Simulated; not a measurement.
Fe: the effect of Hubbard term

Crystal: Fe.

```
CELL_PARAMETERS angstrom
2.41537 0.00000 0.00000
1.20126 2.35867 0.00000
0.00726 -0.00016 4.27309
ATOMIC_POSITIONS crystal
Fe 0.13700 0.22948 0.25000
Fe 0.86300 0.77052 0.75000
```

This isn't the form of Fe at room conditions, which is bcc.

Alike in all runs:

* Program: an electronic-structure code
* Task: density of states
* Functional: PBEsol
* Potentials or basis: all-electron LAPW, scalar-relativistic
* Cutoff: 328 eV (chosen from the basis error)
* Basis error allowed: 0.001 eV/atom
* k mesh: 12 × 11 × 6
* Occupations: fermi-dirac, width 0.05 eV
* Spin: collinear spin, ferromagnetic start
* Starting moments: [3.0, 3.0] μB

```csv
Hubbard term,pressure (GPa),moment (μB),largest force (eV/Å)
none,-11.9,5.00,0.07
Fe d U = 2 eV,?,?,?
Fe d U = 4 eV,8.4,5.70,0.24
```

What does the run with Hubbard term Fe d U = 2 eV give?

Pressure -1.6 GPa; moment 5.63 μB; largest force 0.04 eV/Å.

Caveats: the magnetic state may not be the lowest (some runs); U is the effective U less J, on atomic orbitals that reach past the spheres (some runs); the U is typed as a test and isn't derived for this compound (some runs).

Cost: 3 timed runs behind this (inputs of 2 atoms) needed 49 s to 5.5 min of wall time each, on 2 threads of Intel Xeon 6975P-C (Granite Rapids). Launch command: `dft run input.yaml --threads 2 --pin off --max-ram 6144MiB --backend cpu --events-out ev --progress --plain --runs-dir out`. The hosts were shared, so the times are rough. The program was a development build.
